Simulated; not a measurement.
The following input was run with an electronic-structure code.

```yaml
crystal:
  lattice:
    - [0.0, 3.8758328881, 3.8758328881]
    - [3.8758328881, 0.0, 3.8758328881]
    - [3.8758328881, 3.8758328881, 0.0]
  atoms:
    - { symbol: Sr, position: [0.0, 0.0, 0.0] }
    - { symbol: Sr, position: [0.25, 0.25, 0.25] }
    - { symbol: Rh, position: [0.625, 0.625, 0.625] }
    - { symbol: Rh, position: [0.125, 0.625, 0.625] }
    - { symbol: Rh, position: [0.625, 0.625, 0.125] }
    - { symbol: Rh, position: [0.625, 0.125, 0.625] }
basis:
  ecutwfc: 420
kpoints:
  mp_grid: { grid: [8, 8, 8] }
  band_path:
    path:
      - [[0.0, 0.0, 0.0], [0.5, 0.0, 0.5], [0.625, 0.25, 0.625]]
      - [[0.375, 0.375, 0.75], [0.0, 0.0, 0.0], [0.5, 0.5, 0.5], [0.5, 0.25, 0.75], [0.5, 0.0, 0.5]]
    npoints: 14
hamiltonian:
  xc: pbe
scf:
  occupations: { method: gaussian, width: 0.1 }
  n_extra_bands: 15
output:
  forces: true
  stress: true
  eigenvalues: true
  populations: true
  dos: { projected: true, de: 0.02, nscf_kmesh: { grid: [12, 12, 12] } }
  bader: true
  write_density: true
  write_potential: true
  elf: true
  volumetric_format: npy
```

Run as
```bash
dft run input.yaml --threads 2 --pin off --max-ram 5120MiB --backend cpu --events-out ev --progress --plain --runs-dir out
```

Theory: DFT PBE, scalar-relativistic, plane waves, PAW.

From the run's log, abridged (final results; tables in files aren't shown):

```
SCF 1 converged in 7 iterations: F = -32701.437157 eV  dr2 = 3.64e-8
SCF converged after 7 iterations
Free energy (F): -32701.437157 eV
Harris-Foulkes:  -32701.437157 eV  (|F-HF|=2.91e-8)
Internal energy: -32701.397162 eV  (E = F + TS)
E sigma→0 (E₀):  -32701.417160 eV
Entropy (-TS):   -0.039995 eV (-6.666 meV/atom)
Fermi energy:    14.853629 eV
--- Per-component energies (eV) ---
  E_band       = -815.093599
  E_kinetic    = 2789.103351
  E_local      = -10055.726778  (includes V_loc(G=0)·N_el)
  E_nonlocal   = 1831.788122
  E_hartree    = 3615.015802
  E_xc         = -1234.397545
  E_vxc        = -1438.341472  (∫ρ·V_xc dr)
  E_paw        = -19740.702903  (= ΣΔE_a)
  E_vpaw       = -1171.936847  (= ΣTr[D̂ρ^β])
  E_aug_tail   = 0.003538  (compensation charges beyond the density's cutoff)
  E_ewald      = -9906.480747
  E_smearing   = -0.039995  (= −TS)
--- Forces (eV/Å), atoms counted from 1 ---
  atom   1  Sr     0.00000000     0.00000000     0.00000000
  atom   2  Sr     0.00000000     0.00000000     0.00000000
  atom   3  Rh     0.00000000     0.00000000     0.00000000
  atom   4  Rh     0.00000000     0.00000000     0.00000000
  atom   5  Rh     0.00000000     0.00000000     0.00000000
  atom   6  Rh     0.00000000     0.00000000     0.00000000
--- Stress (GPa, compression-positive) ---
       -0.003149       0.000000       0.000000
        0.000000      -0.003149       0.000000
        0.000000       0.000000      -0.003149
  P = ⅓ Tr σ = -0.0031 GPa (-0.031 kbar)
--- Band table (eV; the first three rows and the last of 29) ---
  k-point 0: bands = ["-62.8219", "-62.7622", "-62.7622", "-62.7622", "-31.1977", "-30.8439", "-30.8439", "-30.8439", "-30.6602", "-30.6602", "-30.5514", "-30.5514", "-30.5514", "-30.4835", "-30.4835", "-30.4835", "-19.3972", "-19.2055", "-1.7282", "-1.7282", "-1.7282", "-1.2357", "-1.2357", "-1.2357", "9.1813", "10.7100", "11.1089", "11.1089", "11.1089", "11.9729", "11.9729", "12.4951", "12.4951", "12.4951", "14.4799", "14.4799", "14.4799", "14.5563", "14.5563", "14.5563", "14.6285", "14.6285", "16.0887", "16.0887", "16.3281", "16.3281", "16.3281", "16.7056", "16.7056", "16.7056", "17.1600", "19.1204", "19.1204", "19.1204", "22.9691", "22.9691", "23.7123", "24.2226", "24.2226"]
  k-point 1: bands = ["-62.8202", "-62.7639", "-62.7622", "-62.7622", "-31.1854", "-30.8456", "-30.8395", "-30.8395", "-30.6575", "-30.6575", "-30.5628", "-30.5531", "-30.5531", "-30.4893", "-30.4893", "-30.4835", "-19.3915", "-19.2110", "-1.7353", "-1.7353", "-1.7252", "-1.2444", "-1.2270", "-1.2270", "9.3210", "10.8286", "11.1576", "11.1809", "11.1809", "12.0167", "12.0167", "12.4259", "12.5145", "12.5145", "14.3075", "14.3725", "14.3725", "14.4474", "14.4474", "14.5456", "14.6035", "14.6035", "15.6618", "15.6618", "16.3051", "16.3281", "16.5175", "16.5175", "16.8373", "17.1620", "17.1620", "19.0304", "19.0304", "19.5775", "22.7963", "22.7963", "23.9128", "24.2240", "24.2240"]
  k-point 2: bands = ["-62.8157", "-62.7685", "-62.7622", "-62.7622", "-31.1532", "-30.8513", "-30.8286", "-30.8286", "-30.6485", "-30.6485", "-30.5915", "-30.5595", "-30.5595", "-30.5033", "-30.5033", "-30.4835", "-19.3761", "-19.2260", "-1.7513", "-1.7513", "-1.7300", "-1.2512", "-1.2072", "-1.2072", "9.6866", "11.1350", "11.3205", "11.3625", "11.3625", "12.1530", "12.1530", "12.2746", "12.5975", "12.5975", "13.8511", "14.0255", "14.0255", "14.2195", "14.2195", "14.5202", "14.5813", "14.5813", "15.0728", "15.0728", "15.1139", "16.3279", "16.8175", "17.0918", "17.0918", "17.6516", "17.6516", "18.8235", "18.8235", "20.0829", "22.5005", "22.5005", "23.3098", "24.2603", "24.3651"]
  k-point 28: bands = ["-62.7921", "-62.7921", "-62.7622", "-62.7622", "-30.9886", "-30.9886", "-30.7782", "-30.7782", "-30.6430", "-30.6430", "-30.6026", "-30.6026", "-30.5487", "-30.5487", "-30.5227", "-30.5227", "-19.3005", "-19.3005", "-1.8516", "-1.8516", "-1.4852", "-1.4852", "-1.1120", "-1.1120", "11.3044", "11.3044", "11.9058", "11.9058", "12.2358", "12.2358", "12.3433", "12.3433", "12.9997", "12.9997", "13.0315", "13.0315", "13.4794", "13.4794", "13.5138", "13.5138", "14.2328", "14.2328", "14.2438", "14.2438", "15.0626", "15.0626", "16.3965", "16.3965", "18.6428", "18.6428", "18.9339", "18.9339", "20.1323", "20.1323", "21.4569", "21.4569", "21.6980", "21.6980", "24.6822"]
--- Löwdin populations: 6 sites ---
  site symbol q [e]
     0     Sr      8.5285
     1     Sr      8.5285
     2     Rh     17.4837
     3     Rh     17.4837
     4     Rh     17.4837
     5     Rh     17.4837
  spilling = 0.011456 (of n_electrons = 88.000000)
--- Bader charges: 6 sites ---
  site symbol charge [e]  shift [e]
     0     Sr      1.2326     0.0000
     1     Sr      1.2326     0.0000
     2     Rh     -0.6163     0.0000
     3     Rh     -0.6163     0.0000
     4     Rh     -0.6163     0.0000
     5     Rh     -0.6163     0.0000
  estimated error of the sums over rays = 1.9e-4 e
```

The calculation finished and met its thresholds.

The run took 37 s on 2 threads of Arm Neoverse V1, on a shared host, peak memory 0.6 GiB.